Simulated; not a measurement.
A run of the program is set up as follows.

The input input.yaml:

```yaml
crystal:
  lattice:
    - [3.9924001523, 0.0, 0.0]
    - [-1.9962000762, 3.457519954, 0.0]
    - [0.0, 0.0, 7.03236271]
  atoms:
    - { symbol: Hf, position: [0.0, 0.0, 0.0] }
    - { symbol: Te, position: [0.6666666667, 0.3333333333, 0.75269935] }
    - { symbol: Te, position: [0.3333333333, 0.6666666667, 0.24730065] }
hamiltonian:
  xc: pbe
  pseudopotentials: { kind: paw }
kpoints:
  mp_grid: { grid: [8, 8, 4] }
scf:
  occupations: { method: gaussian, width: 0.025 }
output:
  forces: true
  stress: true
  eigenvalues: true
  write_density: true
  write_potential: true
  elf: true
  volumetric_format: npy
```

Potentials or basis: built-in PAW.

Run with:

```bash
$ dft run input.yaml --threads 2 --pin off --max-ram 5632MiB --backend cpu --events-out ev --progress --plain --runs-dir out
```

Q: Predict the band gap on the k mesh.

A: None (metal or under the smearing width).

Q: Predict the pressure.

A: 0.7 GPa.

Q: What does it give for the largest force?

A: 0.223 eV/Å.

Forces on the atoms (eV/Å):
```
Hf   0.000  0.000  0.000
Te   0.000  0.000 -0.223
Te   0.000  0.000  0.223
```

Caveat: this functional lacks dispersion, which binds the layers, so the pressure and a relaxed spacing across them are unreliable. The run has no spin-orbit coupling, so splittings on Hf, Te are missing.

Run time: the PBE single point behind this (3 atoms in its input) took 9.2 s on 2 threads of Intel Xeon at 2.5 GHz (Skylake/Cascade Lake), with a peak memory of 0.47 GiB. The host was shared with other jobs. The program was a development build.
